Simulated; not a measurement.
Input and command of a calculation (plane waves; scalar-relativistic PAW potentials unless the input names others):

```yaml
crystal:
  lattice:
    - [0.0, 2.9798940532, 2.9798940532]
    - [2.9798940532, 0.0, 2.9798940532]
    - [2.9798940532, 2.9798940532, 0.0]
  atoms:
    - { symbol: In, position: [0.0, 0.0, 0.0] }
    - { symbol: P, position: [0.75, 0.75, 0.75] }
basis:
  ecutwfc: 420
kpoints:
  mp_grid: { grid: [10, 10, 10] }
hamiltonian:
  xc: pbe
  pseudopotentials: { kind: nc }
scf:
  occupations: { method: gaussian, width: 0.02 }
  max_iter: 60
output:
  forces: true
  eigenvalues: true
  stress: true
magnetization:
  spin_polarized: true
  spin_orbit: true
```

```bash
dft run input.yaml --threads 8 --pin off --max-ram 20480MiB --backend cpu --events-out ev --progress --plain --runs-dir out
```

Will this input run?

The program refuses it, because of spin-orbit coupling on scalar files and without noncollinear: true (magnetization: not typed → {"spin_polarized": true, "spin_orbit": true}; hamiltonian.pseudopotentials: not typed → {"kind": "nc"}). Without those keys it is accepted.

Abridged log:
```
Error: 2 input errors — fix all and re-run
  1. inconsistent input (magnetization.spin_orbit, magnetization.noncollinear): true requires noncollinear: true — spin–orbit coupling acts on 2-spinor wavefunctions; set both flags
  2. inconsistent input (magnetization.spin_orbit, hamiltonian.pseudopotentials.kind): true requires a fully-relativistic hamiltonian.pseudopotentials.kind (nc_fr or paw_fr), or kind: all_electron without datasets and paw, which then solves Dirac's equation on LAPW. paw_fr resolves this project's PAW files (source: dft) by j as it reads them
```